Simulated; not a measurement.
# WO2: field gradients as cell or settings change

Aim: follow the field gradients at the nuclei of WO2 through further changes. The cell is a measured structure from the Crystallography Open Database (COD). Planned: denser k-mesh and wider smearing, since the run found no gap; ions relaxed at fixed cell; functional r2SCAN at the relaxed positions; a check of algorithm with kind with precision with symmetry.

Program: an electronic-structure code. Level of theory: DFT, PBE, plane-wave PAW, default files, scalar-relativistic, frozen cores, as far as a step names no other. These are calculated values, not measurements.

1 further run of the same task is left out (it didn't finish).

### Step 1. The structure to begin with

It takes space group P2_1/c (No. 14, monoclinic). Conventional cell: a = 5.563 Å, b = 4.899 Å, c = 5.664 Å, α = 90.00°, β = 120.44°, γ = 90.00°. Around W (site symmetry 1) lie 6 O at 1.97 to 2.08 Å. O (site symmetry 1) is surrounded by 3 W at 1.97 to 2.02 Å. Around O (site symmetry 1) lie 3 W at 1.99 to 2.08 Å.

Structure file:

```
CELL_PARAMETERS angstrom
5.57690 0.00000 0.00000
0.00000 4.89860 0.00000
-2.89005 0.00000 4.87166
ATOMIC_POSITIONS crystal
W 0.23090 0.99120 0.01470
W 0.76910 0.49120 0.48530
W 0.76910 0.00880 0.98530
W 0.23090 0.50880 0.51470
O 0.11380 0.22120 0.23450
O 0.88620 0.72120 0.26550
O 0.88620 0.77880 0.76550
O 0.11380 0.27880 0.73450
O 0.39010 0.69810 0.29850
O 0.60990 0.19810 0.20150
O 0.60990 0.30190 0.70150
O 0.39010 0.80190 0.79850
```

The earlier run gave: no gap over 0.1 eV on the mesh, largest force 0.331 eV/Å, pressure 6.1 GPa.

Like atoms gathered into sites:

```tsv
site	atoms	first shell	V_zz (10²¹ V/m²)	η	C_Q (MHz)
W	1, 2, 3, 4	6 O at 1.97–2.08 Å	5.99	0.77	–
O5	5, 6, 7, 8	3 W at 1.97–2.02 Å; also 1 W at 3.20 Å	3.50	0.60	-2.17 (¹⁷O)
O9	9, 10, 11, 12	3 W at 1.99–2.08 Å; also 1 W at 3.34 Å	-2.87	0.71	1.78 (¹⁷O)
```

C_Q = eQV_zz/h, which is 24.18 MHz for Q = 1 b and V_zz = 10²¹ V/m²; η = (V_xx − V_yy)/V_zz. Nuclear quadrupole moments: year-2017 set (Pyykkö). A dash under C_Q marks elements without a common quadrupolar isotope.

### Step 2. Denser k-mesh and wider smearing, since the run found no gap

Input file input.yaml:

```yaml
crystal:
  lattice:
    - [5.5769, 0.0, 0.0]
    - [0.0, 4.8986, 0.0]
    - [-2.8900489352, 0.0, 4.8716572655]
  atoms:
    - { symbol: W, position: [0.2309, 0.9912, 0.0147], spin: 2.0 }
    - { symbol: W, position: [0.7691, 0.4912, 0.4853], spin: 2.0 }
    - { symbol: W, position: [0.7691, 0.0088, 0.9853], spin: 2.0 }
    - { symbol: W, position: [0.2309, 0.5088, 0.5147], spin: 2.0 }
    - { symbol: O, position: [0.1138, 0.2212, 0.2345] }
    - { symbol: O, position: [0.8862, 0.7212, 0.2655] }
    - { symbol: O, position: [0.8862, 0.7788, 0.7655] }
    - { symbol: O, position: [0.1138, 0.2788, 0.7345] }
    - { symbol: O, position: [0.3901, 0.6981, 0.2985] }
    - { symbol: O, position: [0.6099, 0.1981, 0.2015] }
    - { symbol: O, position: [0.6099, 0.3019, 0.7015] }
    - { symbol: O, position: [0.3901, 0.8019, 0.7985] }
magnetization:
  spin_polarized: true
kpoints:
  mp_grid: { grid: [8, 8, 8] }
scf:
  occupations: { method: fermi_dirac, width: 0.05 }
hamiltonian:
  xc: pbe
  pseudopotentials: { kind: paw, frozen_core: stored }
output:
  forces: true
  stress: true
  populations: true
  efg: { quadrupole_moments_barn: { O: -0.02558 } }
```

On the command line:

```
$ dft run input.yaml --threads 4 --pin off --max-ram 8192MiB --backend cpu --events-out ev --progress --plain --runs-dir out
```

Output:

```text
Warning: RAYON_NUM_THREADS=4 ignored (pool sized by the plan → 4); use --threads N
W: output.efg is read without spin–orbit coupling, which moves field gradients at and beside such atoms by some per cent and up to a factor of two; PAW files take it under magnetization.noncollinear and magnetization.spin_orbit
Engine: dft, x86_64-unknown-linux-gnu
Pseudopotentials: kind: paw
Pseudopotential: W, paw, valence charge 14, recommended cutoff 420 eV (normal), W.paw
Pseudopotential: O, paw, valence charge 6, recommended cutoff 420 eV (normal), O.paw
Functional definition: PBE
  parameter kappa = 0.804
  parameter beta = 0.06672455060314922
  exchange = pbe_x(kappa = kappa, mu = beta*pi^2/3)
  correlation = pbe_c(beta = beta)
Crystal: 12 atoms, lattice volume = 133.089 Å³
Basis set: ecut = 420 eV, 2615 PW (Γ), exchange–correlation on 80×72×80 points (8 copies of the dense FFT grid, shifted against one another)
Bands: 68, of which v1, the nominal top of the filled ones, is band 52 counted from 1 (51 counted from 0)
Symmetry: 4 space group operations
Space group: P21/c (ITA 14), of the structure as read, at distance tolerance 5.1e-5 Å
Magnetic group: BNS 14.75 (UNI 82), of the structure as read, at distance tolerance 5.1e-5 Å
k-points: 170 of 512
Non-local potential: W, projectors of the file, l = 0: 3, l = 1: 2, l = 2: 2, l = 3: 1
Non-local potential: O, projectors of the file, l = 0: 2, l = 1: 2, l = 2: 1
PAW form: soft (Blöchl's): semilocal exchange-correlation on the pseudo side does not see the compensation charge
PAW one-centre angular grid: W, 590 points (default); XC on 64 Gauss nodes
PAW one-centre angular grid: O, 110 points (default); XC on 64 Gauss nodes
Initial density: superposition of atomic densities (chi_scale 0.1, normalization cell, long waves kept (reshape's long-wave potential 0.00 eV rms))
Starting moments: Σ|m| = 8 μB on 4 of 12 sites
Initial wavefunctions: pseudopotential atomic-orbital guess
Functional: x = pbe(κ = 0.804, μ = 0.2195149727645171), c = pbe(β = 0.06672455060314922)
SCF iter   1: F=—  HF=-46087.059574 eV  |F-HF|=—  |Δ(HF+E_count)|=         —  Δρ=8.31e-2 (↑8.31e-2 ↓6.77e-2)  dr2=1.87e1  dr2_m=2.68e0  M=0.320 μB ∫|m|=0.842 μB  β_m=0.30  ethr=3.10e-3  ⟨swp⟩=6.0  Hψ=88512  notcnv=0  defer=50
Mixer restart at iter 1: flushing history
preconditioner: auto → Kerker (q_TF=auto, 2.618 Å⁻¹)  [metal: Δε(μ)=0.008 eV  Ē_g=13.025 eV  σ=0.050 eV  W_gap=0.04  n_scr=44 (ndim 8)  ℏωp=27.3 eV  f_vac=0.000  D(μ)=1.71/eV (n_scr^D=8)]
spin=Collinear: Kerker preconditioning applied to the charge; magnetization (m = ρ↑ − ρ↓) channel mixes plain (no charge-response kernel on spin).
SCF iter   2: F=—  HF=-46083.388805 eV  |F-HF|=—  |Δ(HF+E_count)|=    3.67e0  Δρ=5.19e-2 (↑5.19e-2 ↓4.14e-2)  dr2=5.73e0  dr2_m=1.35e0  M=0.250 μB ∫|m|=0.685 μB  β_m=0.49  ethr=3.10e-3  ⟨swp⟩=2.0  Hψ=39062  notcnv=0  defer=2703
SCF iter   3: F=—  HF=-46081.765060 eV  |F-HF|=—  |Δ(HF+E_count)|=    1.62e0  Δρ=1.61e-2 (↑1.50e-2 ↓1.61e-2)  dr2=4.74e-1  dr2_m=1.19e-1  M=0.085 μB ∫|m|=0.314 μB  β_m=0.72  ethr=3.10e-3  ⟨swp⟩=2.3  Hψ=38769  notcnv=0  defer=2667
SCF iter   4: F=—  HF=-46081.871439 eV  |F-HF|=—  |Δ(HF+E_count)|=   1.06e-1  Δρ=2.55e-3 (↑2.55e-3 ↓2.45e-3)  dr2=5.90e-2  dr2_m=1.30e-3  M=0.004 μB ∫|m|=0.056 μB  β_m=0.86  ethr=4.56e-4  ⟨swp⟩=2.6  Hψ=41916  notcnv=0  defer=2683
SCF iter   5: F=—  HF=-46081.873170 eV  |F-HF|=—  |Δ(HF+E_count)|=   1.73e-3  Δρ=1.39e-3 (↑1.39e-3 ↓1.35e-3)  dr2=1.06e-2  dr2_m=1.62e-5  M=-0.001 μB ∫|m|=0.005 μB  β_m=0.90  ethr=5.68e-5  ⟨swp⟩=2.2  Hψ=35682  notcnv=0  defer=2709
SCF iter   6: F=—  HF=-46081.875305 eV  |F-HF|=—  |Δ(HF+E_count)|=   2.14e-3  Δρ=1.00e-3 (↑1.00e-3 ↓1.00e-3)  dr2=4.90e-3  dr2_m=1.12e-5  M=-0.001 μB ∫|m|=0.005 μB  β_m=0.78  ethr=1.02e-5  ⟨swp⟩=2.0  Hψ=35362  notcnv=0  defer=2709
SCF iter   7: F=—  HF=-46081.875186 eV  |F-HF|=—  |Δ(HF+E_count)|=   1.19e-4  Δρ=2.49e-4 (↑2.34e-4 ↓2.49e-4)  dr2=3.19e-4  dr2_m=1.06e-5  M=-0.001 μB ∫|m|=0.005 μB  β_m=0.89  ethr=4.71e-6  ⟨swp⟩=2.0  Hψ=31383  notcnv=0  defer=2709
SCF iter   8: F=—  HF=-46081.875470 eV  |F-HF|=—  |Δ(HF+E_count)|=   2.84e-4  Δρ=6.98e-5 (↑6.98e-5 ↓5.91e-5)  dr2=2.19e-5  dr2_m=1.49e-7  M=0.000 μB ∫|m|=0.001 μB  β_m=0.95  ethr=3.07e-7  ⟨swp⟩=2.0  Hψ=34728  notcnv=0  defer=2709
SCF iter   9: F=—  HF=-46081.875421 eV  |F-HF|=—  |Δ(HF+E_count)|=   4.89e-5  Δρ=1.39e-5 (↑1.39e-5 ↓1.33e-5)  dr2=9.69e-7  dr2_m=8.22e-9  M=0.000 μB ∫|m|=0.000 μB  β_m=0.97  ethr=2.11e-8  ⟨swp⟩=2.0  Hψ=34107  notcnv=0  defer=2709
SCF iter  10: F=—  HF=-46081.875423 eV  |F-HF|=—  |Δ(HF+E_count)|=   1.10e-6  Δρ=4.49e-6 (↑4.49e-6 ↓3.94e-6)  dr2=1.28e-7  dr2_m=8.00e-10  M=0.000 μB ∫|m|=0.000 μB  β_m=0.99  ethr=9.32e-10  ⟨swp⟩=2.0  Hψ=35071  notcnv=0  defer=2709
SCF iter  11: F=-46081.875423 eV  HF=-46081.875423 eV  |F-HF|=5.08e-9  |Δ(HF+E_count)|=   7.17e-8  Δρ=1.26e-6 (↑1.26e-6 ↓1.13e-6)  dr2=1.47e-8  dr2_m=7.68e-11  M=-0.000 μB ∫|m|=0.000 μB  ethr=9.62e-11  ⟨swp⟩=9.7  Hψ=104648  notcnv=0
SCF 1 converged in 11 iterations: F = -46081.875423 eV  dr2 = 1.47e-8
WARN: the starting moments were not kept: the SCF closed with an absolute magnetisation of 1.9e-5 μB, where they sum to 8 μB in size (4 sites). That is at most 0.1 of that sum. Measured as dr2_m measures the in/out step, that magnetisation stands 2.4e-11 eV from none, at or under the dr2_threshold of 1.0e-7 eV: it is no larger than a step whose dr2_m would equal this threshold. The system may hold no moment; this SCF shows only that its start led to no more than that. To try another start: raise the starting moments (crystal.atoms[].spin, magnetization.per_species, magnetization.initial_magnetization, or on a non-collinear deck that types none of these the spinor_matrix: blocks that start its atoms; where the total moment is fixed, keep their sum and leave initial_magnetization as it is; typed ones take the place of any that the run laid by itself, positive ones on a crystal's lanthanoids without a Hubbard term where scf.initial_density.shell_occupations: [] is typed) or, if the notice of its spin-set hold's release reads "site moments contracting" or "site moments show no strong build", lengthen the hold (scf.mixing.spin_hold: { on: { confirm: 4 } }). Each may lead to a state that holds a moment. A second SCF, from the converged charge density, with the starting moments and any scf.initial_density.shell_occupations laid on it anew, would have followed, and was not run: the deck does not ask for one (magnetization.retry_lost_moments is false, the default). To let it run, set magnetization.retry_lost_moments: true and run the deck again, where that key's refused combinations let it; where memory then withholds it, that run's warning says so.
SCF converged after 11 iterations
Magnetization: -0.0000 μB (52.0000 up, 52.0000 down)
Absolute magnetization: 0.0000 μB (∫|ρ↑−ρ↓|, with the PAW one-centre terms)
Spin contamination: 0.0000 ħ² per cell (⟨S²⟩ above its minimum at these occupations)
Per-site moments (μB) at R_I (Å): [(5.90908668401002e-7, 0.8117680187701284), (5.909086685643746e-7, 0.8117680187701283), (5.909086685245375e-7, 0.8117680187701285), (5.909086685293967e-7, 0.8117680187701285), (-9.269752466572569e-7, 0.8117680187701285), (-9.269752465883906e-7, 0.8117680187701285), (-9.269752466193766e-7, 0.8117680187701283), (-9.269752466536245e-7, 0.8117680187701284), (-8.121135306139917e-7, 0.8226822694325923), (-8.121135305892314e-7, 0.8226822694325925), (-8.121135306404292e-7, 0.8226822694325924), (-8.12113530590144e-7, 0.8226822694325923)]
Free energy (F): -46081.875423 eV
Harris-Foulkes:  -46081.875423 eV  (|F-HF|=5.08e-9)
Internal energy: -46081.861620 eV  (E = F + TS)
E sigma→0 (E₀):  -46081.868521 eV
Entropy (-TS):   -0.013803 eV (-1.150 meV/atom)
Fermi energy:    14.440287 eV
--- Per-component energies (eV) ---
  E_band       = -677.771784
  E_kinetic    = 3209.489927
  E_local      = -6263.642396  (includes V_loc(G=0)·N_el)
  E_nonlocal   = 384.545100
  E_hartree    = 2241.297642
  E_xc         = -1654.644904
  E_vxc        = -1703.968989  (∫ρ·V_xc dr)
  E_paw        = -35515.783078  (= ΣΔE_a)
  E_vpaw       = -786.808484  (= ΣTr[D̂ρ^β])
  E_aug_tail   = 0.019586  (compensation charges beyond the density's cutoff)
  E_ewald      = -8483.143495
  E_smearing   = -0.013803  (= −TS)
  E_closure    = 0.000000  (closes the sum)
  Σ components = -46081.875423   (vs F -46081.875423, Δ=0.00e0)
--- Forces (eV/Å), atoms counted from 1 ---
  atom   1  W     -0.21164901     0.25044158    -0.04790786
  atom   2  W      0.21164901     0.25044158     0.04790786
  atom   3  W      0.21164901    -0.25044158     0.04790786
  atom   4  W     -0.21164901    -0.25044158    -0.04790786
  atom   5  O      0.00080300    -0.01736370     0.00199272
  atom   6  O     -0.00080300    -0.01736370    -0.00199272
  atom   7  O     -0.00080300     0.01736370    -0.00199272
  atom   8  O      0.00080300     0.01736370     0.00199272
  atom   9  O      0.08288469     0.02882165    -0.02883743
  atom  10  O     -0.08288469     0.02882165     0.02883743
  atom  11  O     -0.08288469    -0.02882165     0.02883743
  atom  12  O      0.08288469    -0.02882165    -0.02883743
  max |Σ_I F_I| component: 5.90e-17 eV/Å
--- Stress (GPa, compression-positive) ---
        5.106413      -0.000000      -0.301016
       -0.000000       6.623966      -0.000000
       -0.301016      -0.000000       6.674143
  P = ⅓ Tr σ = 6.1348 GPa (61.348 kbar)
--- PAW observables at the nuclei: V_zz in 10²¹ V/m², potentials from the cell's mean, atoms counted from 1 ---
  atom   1  W  V_zz =    +5.969683   η = 0.7614   by run symmetry: allowed
            electrostatic potential = -14808.747487 V   contact ρ = 8822001.237862 e/Å³   contact ρ_s (e/Å³): all electrons +0.000013, valence +0.000009
  atom   2  W  V_zz =    +5.969683   η = 0.7614   by run symmetry: allowed
            electrostatic potential = -14808.747487 V   contact ρ = 8822001.237862 e/Å³   contact ρ_s (e/Å³): all electrons +0.000013, valence +0.000009
  atom   3  W  V_zz =    +5.969683   η = 0.7614   by run symmetry: allowed
            electrostatic potential = -14808.747487 V   contact ρ = 8822001.237862 e/Å³   contact ρ_s (e/Å³): all electrons +0.000013, valence +0.000009
  atom   4  W  V_zz =    +5.969683   η = 0.7614   by run symmetry: allowed
            electrostatic potential = -14808.747487 V   contact ρ = 8822001.237862 e/Å³   contact ρ_s (e/Å³): all electrons +0.000013, valence +0.000009
  atom   5  O  V_zz =    +3.495976   η = 0.6050   by run symmetry: allowed   C_q = -2.1623 MHz
            electrostatic potential = -629.781724 V   contact ρ = 2156.581290 e/Å³   contact ρ_s (e/Å³): all electrons -0.000007, valence -0.000008
  atom   6  O  V_zz =    +3.495976   η = 0.6050   by run symmetry: allowed   C_q = -2.1623 MHz
            electrostatic potential = -629.781724 V   contact ρ = 2156.581290 e/Å³   contact ρ_s (e/Å³): all electrons -0.000007, valence -0.000008
  atom   7  O  V_zz =    +3.495976   η = 0.6050   by run symmetry: allowed   C_q = -2.1623 MHz
            electrostatic potential = -629.781724 V   contact ρ = 2156.581290 e/Å³   contact ρ_s (e/Å³): all electrons -0.000007, valence -0.000008
  atom   8  O  V_zz =    +3.495976   η = 0.6050   by run symmetry: allowed   C_q = -2.1623 MHz
            electrostatic potential = -629.781724 V   contact ρ = 2156.581290 e/Å³   contact ρ_s (e/Å³): all electrons -0.000007, valence -0.000008
  atom   9  O  V_zz =    -2.875795   η = 0.7103   by run symmetry: allowed   C_q = +1.7787 MHz
            electrostatic potential = -630.063807 V   contact ρ = 2156.311925 e/Å³   contact ρ_s (e/Å³): all electrons -0.000009, valence -0.000010
  atom  10  O  V_zz =    -2.875795   η = 0.7103   by run symmetry: allowed   C_q = +1.7787 MHz
            electrostatic potential = -630.063807 V   contact ρ = 2156.311925 e/Å³   contact ρ_s (e/Å³): all electrons -0.000009, valence -0.000010
  atom  11  O  V_zz =    -2.875795   η = 0.7103   by run symmetry: allowed   C_q = +1.7787 MHz
            electrostatic potential = -630.063807 V   contact ρ = 2156.311925 e/Å³   contact ρ_s (e/Å³): all electrons -0.000009, valence -0.000010
  atom  12  O  V_zz =    -2.875795   η = 0.7103   by run symmetry: allowed   C_q = +1.7787 MHz
            electrostatic potential = -630.063807 V   contact ρ = 2156.311925 e/Å³   contact ρ_s (e/Å³): all electrons -0.000009, valence -0.000010
--- Band table (eV; the first three rows and the last of 340) ---
  k-point 0 ↑: bands = ["-60.9323", "-60.9285", "-60.8331", "-60.8329", "-25.7341", "-25.7300", "-25.4320", "-25.4291", "-25.2828", "-25.2803", "-25.2630", "-25.2572", "-25.0978", "-25.0967", "-24.5314", "-24.5083", "-6.9504", "-5.9878", "-5.9721", "-5.9158", "-4.9258", "-4.9141", "-4.8333", "-4.7265", "4.8533", "5.3236", "5.7239", "5.7511", "5.8502", "5.8670", "6.0195", "8.0257", "8.1298", "8.2591", "8.4983", "8.7680", "8.8622", "9.1272", "9.1540", "9.1741", "9.2680", "9.9461", "10.2097", "10.4673", "10.6018", "10.6090", "10.8534", "11.4663", "12.1964", "12.5296", "13.2435", "13.2677", "14.0887", "15.7149", "15.8424", "15.9422", "16.0110", "17.8209", "17.9423", "17.9456", "18.0216", "18.1044", "18.3833", "18.4208", "20.0968", "20.1499", "21.7195", "21.7447"]
  k-point 1 ↑: bands = ["-60.9322", "-60.9287", "-60.8331", "-60.8329", "-25.7335", "-25.7296", "-25.4280", "-25.4250", "-25.2876", "-25.2848", "-25.2631", "-25.2577", "-25.0978", "-25.0968", "-24.5305", "-24.5091", "-6.8899", "-5.9577", "-5.9377", "-5.8874", "-5.0060", "-4.9622", "-4.8678", "-4.7795", "4.9746", "5.4115", "5.8237", "5.8544", "5.9344", "5.9452", "6.1373", "7.9293", "7.9733", "8.2523", "8.4003", "8.5839", "8.7108", "8.9140", "9.0906", "9.3839", "9.4287", "9.9168", "10.0293", "10.2673", "10.2944", "10.5363", "10.7773", "11.4141", "12.3522", "12.6254", "13.4655", "13.5194", "14.3083", "15.7915", "15.8615", "15.9703", "15.9831", "17.7261", "17.9429", "18.0893", "18.1493", "18.2519", "18.4169", "18.4403", "20.0091", "20.0659", "21.4840", "21.5346"]
  k-point 2 ↑: bands = ["-60.9318", "-60.9291", "-60.8331", "-60.8329", "-25.7318", "-25.7288", "-25.4170", "-25.4137", "-25.3002", "-25.2969", "-25.2635", "-25.2592", "-25.0976", "-25.0969", "-24.5280", "-24.5116", "-6.7153", "-5.8919", "-5.8403", "-5.7995", "-5.2216", "-5.0602", "-4.9825", "-4.9250", "5.3143", "5.6586", "6.0407", "6.0730", "6.2418", "6.2447", "6.4679", "7.6239", "7.6373", "7.9944", "8.2222", "8.3555", "8.4431", "8.6152", "8.8251", "9.4072", "9.4633", "9.6484", "9.8574", "9.8855", "10.0180", "10.4593", "10.5743", "11.2421", "12.6623", "12.8296", "13.9856", "14.0726", "14.8083", "15.7865", "15.8246", "16.0105", "16.1812", "17.3080", "18.1591", "18.1916", "18.4087", "18.5165", "18.6976", "18.7788", "19.7834", "19.8418", "20.9768", "20.9838"]
  k-point 169 ↓: bands = ["-60.9238", "-60.9238", "-60.8397", "-60.8397", "-25.5650", "-25.5650", "-25.3998", "-25.3998", "-25.2807", "-25.2807", "-25.2703", "-25.2703", "-25.1269", "-25.1269", "-24.7101", "-24.7101", "-5.9139", "-5.9139", "-5.8478", "-5.8478", "-5.2697", "-5.2697", "-5.1734", "-5.1734", "5.7259", "5.7259", "6.1699", "6.1699", "6.7342", "6.7342", "7.2531", "7.2531", "7.7934", "7.7934", "8.1553", "8.1553", "8.6259", "8.6259", "8.6291", "8.6291", "9.2605", "9.2605", "9.6028", "9.6028", "10.4790", "10.4790", "10.5699", "10.5699", "12.9463", "12.9463", "13.8359", "13.8359", "15.4631", "15.4631", "15.8937", "15.8937", "16.4765", "16.4765", "16.6988", "16.6988", "18.5727", "18.5727", "19.1645", "19.1645", "20.2053", "20.2053", "20.6450", "20.6450"]
--- Löwdin populations: 12 sites ---
  site symbol       q [e]    m [muB]
     0      W     12.6218     0.0000
     1      W     12.6218     0.0000
     2      W     12.6218     0.0000
     3      W     12.6218     0.0000
     4      O      6.5918    -0.0000
     5      O      6.5918    -0.0000
     6      O      6.5918    -0.0000
     7      O      6.5918    -0.0000
     8      O      6.6777    -0.0000
     9      O      6.6777    -0.0000
    10      O      6.6777    -0.0000
    11      O      6.6777    -0.0000
  spilling = 0.004183 (of n_electrons = 104.000000)
```

It took 38 s on 4 threads of Intel Xeon 6975P-C (Granite Rapids), shared host; peak memory 2 GiB.

The run ends with no gap over 0.1 eV on the mesh, largest force 0.331 eV/Å, pressure 6.1 GPa.

What changed since step 1 (V_zz in 10²¹ V/m²):

```tsv
site	atoms	V_zz, step 1	V_zz, step 2	η, step 1	η, step 2
W	1, 2, 3, …	5.99	5.97	0.77	0.76
O5	5, 6, 7, …	3.50	3.50	0.60	0.61
O9	9, 10, 11, …	-2.87	-2.88	0.71	0.71
```

The sizes of the gradients above 0.15 moved by 0.2 % in the median, 0.3 % at the site that moves most (small gradients counted from 0.15; W, 5.989 to 5.970). With rigid cores the core electrons don't respond to the crystal's field.

(Continued in part 2 of 4.)
